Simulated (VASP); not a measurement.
# CsCdF3 (Pm-3m) in VASP: notebook

Runs on CsCdF3. Level: PBEsol. Tasks: single point, relaxation of cell and atoms.

Everything below comes from runs of VASP 6.6.1. Logs are shortened: lines on timing, memory, paths and dates and some standing lists are left out, and cuts for length are marked.

## Step 1: Starting point

The structure is cubic, space group Pm-3m (No. 221). The conventional cell has a = 4.462 Å, b = 4.462 Å, c = 4.462 Å, α = 90.00°, β = 90.00°, γ = 90.00°. Cs (site symmetry m-3m) has 12 F at 3.16 Å as nearest neighbours. Around Cd (site symmetry m-3m) lie 6 F at 2.23 Å. F (site symmetry 4/mmm) has 2 Cd at 2.23 Å as nearest neighbours.

The cell is a database's computed one.

## Step 2: Single point, PBEsol

The input, INCAR:

```
SYSTEM = CsCdF3
PREC = Accurate ; ENCUT = 520
EDIFF = 1E-6 ; ISMEAR = 0
SIGMA = 0.02 ; LREAL = .FALSE.
LASPH = .TRUE. ; NELM = 100
ALGO = Normal ; ISIF = 2
LWAVE = .FALSE. ; LCHARG = .FALSE.
GGA = PS ; NBANDS = 29
```

The input, KPOINTS:

```
regular mesh
0
G
  6 6 6
  0 0 0
```

The input, POSCAR:

```
CsCdF3
1.0
    4.4624799392      0.0000000000      0.0000000000
    0.0000000000      4.4624799392      0.0000000000
    0.0000000000      0.0000000000      4.4624799392
Cs Cd F
1 1 3
Direct
    0.0000000000      0.0000000000      0.0000000000
    0.5000000000      0.5000000000      0.5000000000
    0.0000000000      0.5000000000      0.5000000000
    0.5000000000      0.0000000000      0.5000000000
    0.5000000000      0.5000000000      0.0000000000
```

Potentials or basis: VASP PAW PBE potentials, release 64 (Cs_sv, Cd, F).

On the command line:

```
cat potpaw_PBE.64/Cs_sv/POTCAR potpaw_PBE.64/Cd/POTCAR potpaw_PBE.64/F/POTCAR > POTCAR
mpirun -np 1 vasp_std > vasp.out
```

OUTCAR:

```text
SYSTEM = CsCdF3
   PREC = Accurate
   ENCUT = 520
   EDIFF = 1E-6
   ISMEAR = 0
   LREAL = .FALSE.
   LASPH = .TRUE.
   NELM = 100
   ISIF = 2
   GGA = PS

 ion  position               nearest neighbor table
   1  0.000  0.000  0.000-
   2  0.500  0.500  0.500-   3 2.23   4 2.23   5 2.23   5 2.23   4 2.23   3 2.23
   3  0.000  0.500  0.500-   2 2.23   2 2.23
   4  0.500  0.000  0.500-   2 2.23   2 2.23
   5  0.500  0.500  0.000-   2 2.23   2 2.23

  LATTYP: Found a simple cubic cell.
 ALAT       =     4.4624799392

  Lattice vectors:

 A1 = (   4.4624799392,   0.0000000000,   0.0000000000)
 A2 = (   0.0000000000,   4.4624799392,   0.0000000000)
 A3 = (   0.0000000000,   0.0000000000,   4.4624799392)

Analysis of symmetry for initial positions (statically):
=====================================================================
 Subroutine PRICEL returns:
 Original cell was already a primitive cell.

 Routine SETGRP: Setting up the symmetry group for a
 simple cubic supercell.

 Subroutine GETGRP returns: Found 48 space group operations
 (whereof 48 operations were pure point group operations)
 out of a pool of 48 trial point group operations.

The static configuration has the point symmetry O_h .

Analysis of symmetry for dynamics (positions and initial velocities):
=====================================================================
 Subroutine PRICEL returns:
 Original cell was already a primitive cell.

 Routine SETGRP: Setting up the symmetry group for a
 simple cubic supercell.

 Subroutine GETGRP returns: Found 48 space group operations
 (whereof 48 operations were pure point group operations)
 out of a pool of 48 trial point group operations.

The dynamic configuration has the point symmetry O_h .

 Subroutine INISYM returns: Found 48 space group operations
 (whereof 48 operations are pure point group operations),
 and found     1 'primitive' translations

----------------------------------------------------------------------------------------

                                     Primitive cell

  volume of cell :      88.8646
[... 85 lines left out ...]
   LNONCOLLINEAR =      F non collinear calculations
   LSORBIT =      F    spin-orbit coupling
   LASPH  =      T    aspherical Exc in radial PAW
   ENCUT  =  520.0 eV  38.22 Ry    6.18 a.u.   8.30  8.30  8.30*2*pi/ulx,y,z
   NELM   =    100;   NELMIN=  2; NELMDL= -5     # of ELM steps
   EDIFF  = 0.1E-05   stopping-criterion for ELM
   LREAL  =      F    real-space projection
   EDIFFG = 0.1E-04   stopping-criterion for IOM
   NSW    =      0    number of steps for IOM
   IBRION =     -1    ionic relax: 0-MD 1-quasi-New 2-CG
   NFREE  =      0    steps in history (QN), initial steepest desc. (CG)
   ISIF   =      2    stress and relaxation
   ISYM   =      2    0-nonsym 1-usesym 2-fastsym
   POTIM  = 0.5000    time-step for ionic-motion
   TEBEG  =    0.0;   TEEND  =   0.0 temperature during run
   PSTRESS=    0.0 pullay stress
   NELECT =      42.0000    total number of electrons
   NUPDOWN=      -1.0000    fix difference up-down
   EMIN   =  10.00;   EMAX   =-10.00  energy-range for DOS
   EFERMI =   0.00;   METHOD = LEGACY
   ISMEAR =     0;   SIGMA  =   0.02  broadening in eV -4-tet -1-fermi 0-gaus
   EFERMI_NEDOS =   21; number of points for ismear=-14 and -15
   IALGO  =     38    algorithm
   IMIX   =      4    mixing-type and parameters
     AMIX     =   0.40;   BMIX     =  1.00
     AMIX_MAG =   1.60;   BMIX_MAG =  1.00
  volume/ion in A,a.u.               =      17.77       119.94
  Fermi-wavevector in a.u.,A,eV,Ry     =   1.275210  2.409797 22.125251  1.626160
  Thomas-Fermi vector in A             =   2.407935
   LORBIT       =      0    0 simple, 1 ext, 2 COOP (PROOUT), +10 PAW based schemes
   GGA     = PS    functional components
   LHFCALC =     F    Hartree Fock is set to
   AEXX    =    0.0000 exact exchange contribution
   IVDW    =     0    specifies the selected vdW correction
   LEPSILON=     F    determine dielectric tensor
   LRPA    =     F    only Hartree local field effects (RPA)
 non-spin polarized calculation
 Gauss-broadening in eV      SIGMA  =   0.02
  energy-cutoff  :      520.00
  volume of cell :       88.86
 maximum number of plane-waves:      2440
 NGX is ok and might be reduce to    36
   NGX = 17   NGY = 17   NGZ = 17

 number of electron      42.0000005 magnetization

 Free energy of the ion-electron system (eV)
  ---------------------------------------------------
  ext. energy  EPLUGINS =         0.00000000
  ---------------------------------------------------
  free energy    TOTEN  =       -20.21463066 eV

  energy without entropy =      -20.21463066  energy(sigma->0) =      -20.21463066

 E-fermi :  -0.9291     XC(G=0):  -9.8219

 val. band max:       -1.0278660613   @ k =   0.5000   0.5000   0.5000
 cond. band min:       2.1691902231   @ k =   0.0000   0.0000   0.0000
 fundamental gap:      3.1970562844
 Fermi energy:        -0.9290631379

 k-point     1 :       0.0000    0.0000    0.0000
  band No.  band energies     occupation
      1     -21.5987      2.00000
      2     -21.2341      2.00000
      3     -21.2341      2.00000
      4     -19.0688      2.00000
      5      -6.2229      2.00000
      6      -6.2229      2.00000
[... 629 lines left out ...]
     28      11.7880      0.00000
     29      12.2351      0.00000

------------------------ aborting loop because EDIFF is reached ----------------------------------------

  FORCE on cell =-STRESS in cart. coord.  units (eV):
  Direction    XX          YY          ZZ          XY          YZ          ZX
  --------------------------------------------------------------------------------------
  -------------------------------------------------------------------------------------
  Total        0.2204318      0.2204318      0.2204318      0.0000000      0.0000000     -0.0000000
  in kB        3.9742567      3.9742567      3.9742567      0.0000000      0.0000000     -0.0000000
  external PRESSURE =       3.9742567 kB  Pullay stress =       0.0000000 kB

 VOLUME and BASIS-vectors are now :
 -----------------------------------------------------------------------------
  energy-cutoff  :      520.00
  volume of cell :       88.86
      direct lattice vectors                 reciprocal lattice vectors
     4.462479939  0.000000000  0.000000000     0.224090643  0.000000000  0.000000000
     0.000000000  4.462479939  0.000000000     0.000000000  0.224090643  0.000000000
     0.000000000  0.000000000  4.462479939     0.000000000  0.000000000  0.224090643

 POSITION                                       TOTAL-FORCE (eV/Angst)
 -----------------------------------------------------------------------------------
      0.00000      0.00000      0.00000         0.000000      0.000000      0.000000
      2.23124      2.23124      2.23124         0.000000      0.000000      0.000000
      0.00000      2.23124      2.23124         0.000000      0.000000      0.000000
      2.23124      0.00000      2.23124         0.000000      0.000000      0.000000
      2.23124      2.23124      0.00000         0.000000      0.000000      0.000000
 -----------------------------------------------------------------------------------
    total drift:                                0.000000      0.000000      0.000000

  FREE ENERGIE OF THE ION-ELECTRON SYSTEM (eV)
  ---------------------------------------------------
  free  energy   TOTEN  =       -20.2146306586 eV

  energy  without entropy=      -20.2146306586  energy(sigma->0) =      -20.21463066
```

OSZICAR:

```text
N       E                     dE             d eps       ncg     rms          rms(c)
DAV:   1     0.316657154038E+03    0.31666E+03   -0.23066E+04  1160   0.140E+03
DAV:   2    -0.297728145537E+01   -0.31963E+03   -0.31012E+03  1399   0.338E+02
DAV:   3    -0.225209896869E+02   -0.19544E+02   -0.19468E+02  1338   0.877E+01
DAV:   4    -0.226609603829E+02   -0.13997E+00   -0.13991E+00  1301   0.813E+00
DAV:   5    -0.226616714146E+02   -0.71103E-03   -0.71101E-03  1322   0.554E-01    0.113E+01
DAV:   6    -0.202183783542E+02    0.24433E+01   -0.74066E+00  1536   0.378E+01    0.839E+00
DAV:   7    -0.202672784230E+02   -0.48900E-01   -0.14795E+00  1175   0.804E+00    0.535E+00
DAV:   8    -0.202468174258E+02    0.20461E-01   -0.42984E-01  1298   0.515E+00    0.132E+00
DAV:   9    -0.202134004294E+02    0.33417E-01   -0.12289E-01  1345   0.297E+00    0.223E-01
DAV:  10    -0.202144090893E+02   -0.10087E-02   -0.12406E-02  1190   0.860E-01    0.139E-01
DAV:  11    -0.202145991401E+02   -0.19005E-03   -0.24451E-04  1366   0.170E-01    0.874E-02
DAV:  12    -0.202146289989E+02   -0.29859E-04   -0.34802E-04  1228   0.157E-01    0.801E-03
DAV:  13    -0.202146312832E+02   -0.22843E-05   -0.26098E-05  1270   0.358E-02    0.783E-03
DAV:  14    -0.202146306586E+02    0.62462E-06   -0.86067E-07   940   0.714E-03
   1 F= -.20214631E+02 E0= -.20214631E+02  d E =-.146939E-13
```

Run time: 38 s. Hardware: 1 thread of Intel Xeon Platinum 8488C (Sapphire Rapids), shared host; peak memory 0.23 GiB.

What came out:

| Property | Result |
| --- | --- |
| Free energy | -20.2146 eV |
| Pressure | 0.4 GPa |
| Band gap on the k mesh | 3.20 eV, indirect (least direct gap 4.37 eV) |

Caveat: the PAW data sets were made with another functional, which shifts forces and pressure a little; spin-orbit coupling is left out, which moves the levels of the heavy elements. A k mesh can miss the band edges.

## Step 3: Relaxation of cell and atoms, PBEsol

This run uses another cell than the first one, of 18.07 Å³/atom, 1.016 times its volume.

The input, INCAR:

```
SYSTEM = CsCdF3
  ALGO = Fast
  EDIFF = 1E-6
  EDIFFG = -0.005
  ENCUT = 600
  GGA = PS
  IBRION = 2
  ISIF = 3
  ISMEAR = 0
  LASPH = .True.
  LCHARG = .False.
  LREAL = .False.
  LWAVE = .False.
  NELM = 100
  NSW = 100
  PREC = Accurate
  SIGMA = 0.02
```

The input, KPOINTS:

```
k-points
0
Gamma
  6 6 6
  0 0 0
```

Changes to POSCAR since step 2:

```diff
@@ -2,5 +2,5 @@
 1.0
-    4.4624799392      0.0000000000      0.0000000000
-    0.0000000000      4.4624799392      0.0000000000
-    0.0000000000      0.0000000000      4.4624799392
+    4.4868106800      0.0000000000      0.0000000000
+    0.0000000000      4.4868106800      0.0000000000
+    0.0000000000      0.0000000000      4.4868106800
 Cs Cd F
```

Potentials or basis: VASP PAW PBE potentials, release 64 (Cs_sv, Cd, F).

On the command line:

```
cat potpaw_PBE.64/Cs_sv/POTCAR potpaw_PBE.64/Cd/POTCAR potpaw_PBE.64/F/POTCAR > POTCAR
mpirun -np 1 vasp_std > vasp.out
```

Wall time 1.9 min (1 thread of Intel Xeon Platinum 8488C (Sapphire Rapids), shared host); peak memory 0.24 GiB.

Results (log left out):

```yaml
Free_energy: -20.2237 eV
Relaxed_volume: 17.86 Å³/atom
Relaxed_cell: a = 4.470 Å, b = 4.470 Å, c = 4.470 Å, α = 90.00°, β = 90.00°, γ = 90.00°
Space_group_after_relaxing_to_0.05_Å: Pm-3m (No. 221)
Energy_gained_by_relaxing: 0.5 meV/atom
Ionic_steps: 6
Pressure_after_relaxing: 0.0 GPa
Band_gap_on_the_k_mesh: 3.19 eV, indirect (least direct gap 4.34 eV)
```

The path:
```
step  energy change (eV)  largest force (eV/Å)  pressure (GPa)  volume (Å³)
   1              0.0000                0.0000           -0.72        90.33
   2             -0.0024                0.0000            0.23        89.27
   3             -0.0024                0.0000           -0.08        89.42
   4             -0.0024                0.0000           -0.09        89.38
   5             -0.0024                0.0000           -0.06        89.32
   6             -0.0024                0.0000           -0.02        89.30
```

Final structure:
```
Cs Cd F
1.0
     4.46968    0.00000    0.00000
     0.00000    4.46968    0.00000
     0.00000    0.00000    4.46968
Cs Cd F
1 1 3
Direct
  0.00000 0.00000 0.00000
  0.50000 0.50000 0.50000
  0.00000 0.50000 0.50000
  0.50000 0.00000 0.50000
  0.50000 0.50000 0.00000
```

Levels at points of the mesh, in eV from the valence-band top:
```csv
k point,band 19,band 20,band 21,band 22,band 23,band 24
"(0.00, 0.00, 0.00)",-1.15,-1.15,-1.15,3.19,7.38,7.38
"(0.50, 0.00, 0.00)",-1.54,-1.19,-1.19,5.68,7.41,8.24
"(0.50, 0.50, 0.00)",-1.30,-1.13,0.00,6.40,8.92,9.58
"(0.50, 0.50, 0.50)",-1.06,0.00,0.00,7.04,7.04,7.04
```

Caveat: the PAW data sets were made with another functional, which shifts forces and pressure a little; spin-orbit coupling is left out, which moves the levels of the heavy elements. A k mesh can miss the band edges.

## Step 4: Single point, PBEsol

This run uses another cell than the first one, of 17.24 Å³/atom, 0.970 times its volume.

The input, INCAR:

```
PREC = Accurate
ENCUT = 520
EDIFF = 1E-6
ISMEAR = 0
SIGMA = 0.02
LREAL = False
LASPH = True
NELM = 100
ALGO = Normal
ISIF = 2
LWAVE = False
LCHARG = False
GGA = PS
NBANDS = 29
```

The input, KPOINTS:

```
regular mesh
0
Gamma
  6 6 6
```

Changes to POSCAR since step 3:

```diff
@@ -2,5 +2,5 @@
 1.0
-    4.4868106800      0.0000000000      0.0000000000
-    0.0000000000      4.4868106800      0.0000000000
-    0.0000000000      0.0000000000      4.4868106800
+    4.4174013023      0.0000000000      0.0000000000
+    0.0000000000      4.4174013023      0.0000000000
+    0.0000000000      0.0000000000      4.4174013023
 Cs Cd F
```

On the command line:

```
cat potpaw_PBE.64/Cs_sv/POTCAR potpaw_PBE.64/Cd/POTCAR potpaw_PBE.64/F/POTCAR > POTCAR
mpirun -np 1 vasp_std > vasp.out
```

Wall time 37 s (1 thread of Intel Xeon Platinum 8488C (Sapphire Rapids), shared host); peak memory 0.22 GiB.

It converged, with:

| Item | Value |
| --- | --- |
| Free energy | -20.1869 eV |
| Pressure | 2.5 GPa |
| Band gap on the k mesh | 3.25 eV, indirect (least direct gap 4.56 eV) |

Levels at points of the mesh, in eV from the valence-band top:
```tsv
k point	band 18	band 19	band 20	band 21	band 22	band 23	band 24	band 25
(0.00, 0.00, 0.00)	-1.73	-1.31	-1.31	-1.31	3.25	7.24	7.24	9.85
(0.50, 0.00, 0.00)	-1.75	-1.66	-1.34	-1.34	5.84	7.42	8.14	9.65
(0.50, 0.50, 0.00)	-1.47	-1.47	-1.32	0.00	6.49	8.88	9.71	9.71
(0.50, 0.50, 0.50)	-1.16	-1.16	0.00	0.00	6.98	6.98	6.98	8.53
```

Caveat: the PAW data sets were made with another functional, which shifts forces and pressure a little; spin-orbit coupling is left out, which moves the levels of the heavy elements. A k mesh can miss the band edges.

## Step 5: Overview

```tsv
task	cell	cutoff (eV)	gap on the mesh (eV)	pressure (GPa)
single point	Pm-3m, 17.77 Å³/atom	520	3.20	0.4
relaxation of cell and atoms	relaxed	600	3.19	0.0
single point	Pm-3m, 17.24 Å³/atom	520	3.25	2.5
```

Alike in all rows: level PBEsol; potentials or basis VASP PAW PBE potentials, release 64 (Cs_sv, Cd, F); no spin polarisation; k mesh 6 × 6 × 6; smearing gaussian 0.02 eV.

Caveats: the PAW data sets were made with another functional, which shifts forces and pressure a little; spin-orbit coupling is left out, which moves the levels of the heavy elements.

Absolute energies hang on the potentials; compare differences alone.
